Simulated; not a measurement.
# TiAl3 under changes of volume

One of the cells (16.287 Å³/atom); the others are scaled copies at fixed shape and fractional positions:

```
CELL_PARAMETERS angstrom
2.83968 0.00000 0.00000
0.00000 4.68126 0.00000
0.00000 0.00000 4.90074
ATOMIC_POSITIONS crystal
Ti 0.00000 0.50000 0.16592
Al 0.00000 0.00000 0.83590
Al 0.50000 0.00000 0.33091
Al 0.50000 0.50000 0.66727
```

The cell comes from a database or a generator and needn't be the stable form of this composition.

| Property | Result |
| --- | --- |
| Program | unnamed code |
| Functional | r2SCAN |
| Potentials or basis | all-electron LAPW, scalar-relativistic |
| Cutoff | 212 eV (chosen from the basis error) |
| Basis error allowed | 0.002 eV/atom |
| k mesh | 9 × 6 × 6 |
| Occupations | fermi-dirac, width 0.05 eV |
| Spin | no spin polarisation |

| volume (Å³/atom) | energy over the lowest point (meV/atom) | pressure (GPa) | largest force (eV/Å) |
| --- | --- | --- | --- |
| 15.310 | 9.82 | 5.0 | 0.073 |
| 15.635 | 2.39 | 2.4 | 0.063 |
| 15.961 | 0.00 | 0.0 | 0.052 |
| 16.287 | 2.11 | -2.1 | 0.042 |
| 16.612 | 8.31 | -4.0 | 0.033 |
| 16.938 | 18.19 | -5.7 | 0.029 |
| 17.264 | ? | ? | ? |

Problem. What does the run at 17.264 Å³/atom give?

Solution. Energy over the lowest point 31.35 meV/atom; pressure -7.2 GPa; largest force 0.039 eV/Å.

Worked out: A Birch-Murnaghan fit of order 3 (a polynomial in V^(-2/3)) to the other rows has its minimum at 15.97 Å³/atom with B0 = V·E''(V) = 109 GPa and B' = 4.2 at fixed shape and positions, which overstates the stiffness. It gives 31.39 meV/atom at 17.264 Å³/atom, against the run's 31.35, and -dE/dV = -7.2 GPa, against -7.2.

Energies are extrapolated to zero smearing.

Time and hardware: 7 timed runs behind this (r2SCAN single point; inputs of 4 atoms) took 28 to 29 s of wall time each (median 28 s), on 2 threads of Arm Neoverse V2. Launch command: `dft run input.yaml --threads 2 --pin off --max-ram 8192MiB --backend cpu --events-out ev --progress --plain --runs-dir out`. The hosts were shared, and the program was a development build.
